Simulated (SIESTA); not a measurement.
Crystal: W.

```
W
1.0
    -1.56361    1.62396    1.59317
     1.56190   -1.61733    1.58483
     1.53890    1.59262   -1.58655
W
1
Direct
  0.01666 0.01691 0.01465
```

The cell isn't the ideal one: cell strained at random at fixed volume.

| Property | Result |
| --- | --- |
| Program | SIESTA 5.4.2 |
| Task | relaxation of cell and atoms |
| Functional | optB88-vdW |
| Potentials or basis | SG15 1.2 NC or PseudoDojo by element (PBE files) |
| Basis | SZ (energy shift 0.002 Ry) |
| Grid cutoff | 800 Ry |
| Energy shift | 0.002 Ry |
| k mesh | 12 × 12 × 12 |
| Occupations | fermi-dirac, width 0.05 eV |
| Spin | no spin polarisation |

At the start: pressure -48.4 GPa; volume 15.85 Å³/atom.

How do energy, volume and symmetry change on relaxing?

Over 18 steps the energy falls by 427.5 meV/atom and the volume is 13.45 Å³/atom (-15.1 %); space group Im-3m (No. 229, to 0.05 Å).

Step by step:
| step | energy change (eV) | largest force (eV/Å) | pressure (GPa) | volume (Å³) |
| --- | --- | --- | --- | --- |
| 1 | 0.0000 | 0.0032 | -48.40 | 15.85 |
| 2 | -0.0553 | 0.0024 | -46.10 | 15.66 |
| 3 | -0.3862 | 0.0018 | 21.87 | 12.87 |
| 4 | -0.3074 | 0.0027 | -29.62 | 14.62 |
| 5 | -0.4245 | 0.0039 | 0.33 | 13.45 |
| 6 | -0.4144 | 0.0033 | -9.93 | 13.79 |
| 7 | -0.4258 | 0.0032 | -3.57 | 13.57 |
| 8 | -0.4248 | 0.0017 | 5.41 | 13.30 |
| 9 | -0.4266 | 0.0034 | 3.21 | 13.36 |
| 10 | -0.4270 | 0.0038 | 2.30 | 13.39 |
| 11 | -0.4261 | 0.0030 | 3.91 | 13.34 |
| 12 | -0.4271 | 0.0036 | 1.96 | 13.40 |
| 13 | -0.4272 | 0.0021 | 1.60 | 13.41 |
| 14 | -0.4274 | 0.0029 | 0.38 | 13.44 |
| 15 | -0.4274 | 0.0030 | 0.01 | 13.45 |
| 16 | -0.4274 | 0.0029 | 0.12 | 13.45 |
| 17 | -0.4274 | 0.0030 | -0.58 | 13.47 |
| 18 | -0.4275 | 0.0029 | -0.02 | 13.45 |

Final structure:
```xyz
1
Lattice="-1.4978 1.4987 1.4985 1.4979 -1.4987 1.4986 1.4976 1.4986 -1.4985" Properties=species:S:1:pos:R:3 pbc="T T T"
W     0.0266    0.0196    0.0224
```

Caveat: the basis has no polarisation orbitals; the volume moved by over 15 %; the potentials were made for another functional, which shifts forces and pressure; the basis of atomic orbitals isn't converged, which shifts pressures, moduli and gaps.

Run time: the optB88-vdW cell relaxation behind this needed 6.1 min of wall time on one thread of Arm Neoverse V1. Command: `siesta < W.fdf > W.out 2>&1`. The host was shared with other jobs.
